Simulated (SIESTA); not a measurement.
# MoSeS under changes of volume

One of the cells (34.490 Å³/atom); the others are scaled copies at fixed shape and fractional positions:

```
Mo Se S
1.0
     3.27133    0.00000    0.00000
    -1.63566    2.83305    0.00000
     0.00000    0.00000   22.32894
Mo Se S
2 2 2
Direct
  0.66667 0.33333 0.45028
  0.33333 0.66667 0.15159
  0.33333 0.66667 0.37457
  0.33333 0.66667 0.52594
  0.66667 0.33333 0.22068
  0.66667 0.33333 0.08254
```

- Program: SIESTA 5.4.2
- Functional: PBEsol
- Potentials or basis: PseudoDojo 0.4 standard (PBEsol files)
- Basis: DZP (energy shift 0.003 Ry; two zetas on semicore shells)
- Grid cutoff: 800 Ry
- Energy shift: 0.003 Ry
- k mesh: 9 × 9 × 2
- Occupations: fermi-dirac, width 0.05 eV
- Spin: no spin polarisation

```csv
volume (Å³/atom),energy over the lowest point (meV/atom),gap on the mesh (eV),largest force (eV/Å)
31.785,?,?,?
32.461,15.92,0.88,1.434
33.138,3.30,0.85,1.043
34.490,0.00,0.76,0.345
35.167,7.79,0.71,0.407
35.843,21.04,0.66,0.681
```

What does the run at 31.785 Å³/atom give?

Energy over the lowest point 37.05 meV/atom; gap on the mesh 0.90 eV; largest force 1.865 eV/Å.

Worked out: A Birch-Murnaghan fit of order 3 (a polynomial in V^(-2/3)) to the other rows has its minimum at 33.97 Å³/atom with B0 = V·E''(V) = 79 GPa and B' = 4.5 at fixed shape and positions, which overstates the stiffness. It gives 36.95 meV/atom at 31.785 Å³/atom, against the run's 37.05. A parabola through the other rows of the gap, of slope -1.29 eV per unit of ln V there, extrapolates to 0.91 eV, against the run's 0.90.

Energies are extrapolated to zero smearing.

Caveats: the basis of atomic orbitals isn't converged, which shifts pressures, moduli and gaps.

A mesh can miss the band edges. Spin-orbit coupling on Mo, Se is left out.

Cost: 6 timed runs behind this (PBEsol single point; inputs of 6 atoms) took 3.1 to 5.1 min of wall time each (median 4.2 min), on one thread of AMD EPYC 7R43 (Zen 3). Launch command of the longest: `siesta MoSeS.fdf > MoSeS.out 2>&1`. The hosts were shared, so the times are rough.
